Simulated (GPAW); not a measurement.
The system is HgS.

```xyz
2
Lattice="0.0000 2.9259 2.9259 2.9259 0.0000 2.9259 2.9259 2.9259 0.0000" Properties=species:S:1:pos:R:3 pbc="T T T"
Hg    0.0000    0.0000    0.0000
S     4.3888    4.3888    4.3888
```

Measurements of this composition are mostly on another form, of space group No. 152.

Base run:

| Quantity | Value |
| --- | --- |
| Program | GPAW 26.7.0 |
| Functional | RPBE |
| Potentials or basis | the program's PAW data sets (release 1.2.1) made for this functional |
| Cutoff | 600 eV |
| Basis | pw |
| k mesh | 8 × 8 × 8 |
| Occupations | fermi-dirac, width 0.05 eV |
| Spin | no spin polarisation |

Its results: pressure 7.1 GPa.

Task: After a change of settings the same cell gave: pressure 6.5 GPa. Which change was it?
A. functional from RPBE to PBEsol; potentials or basis from the program's PAW data sets (release 1.2.1) made for this functional to PAW data sets generated in the run's folder for this functional
B. functional from RPBE to BLYP; potentials or basis from the program's PAW data sets (release 1.2.1) made for this functional to PAW data sets generated in the run's folder for this functional
C. functional from RPBE to revPBE
D. functional from RPBE to LDA; band points from 80 to 100

Result: C.

Runs at the PBE level aren't shown here.

Wall-clock times with 2 atoms in the input: revPBE band structure, 53 s; RPBE band structure, 54 s; PBEsol band structure, 59 s; LDA band structure, 61 s; BLYP band structure, 63 s. They ran on one thread of Arm Neoverse V1. This isn't a like-for-like benchmark. The hosts were shared, so the times are rough.
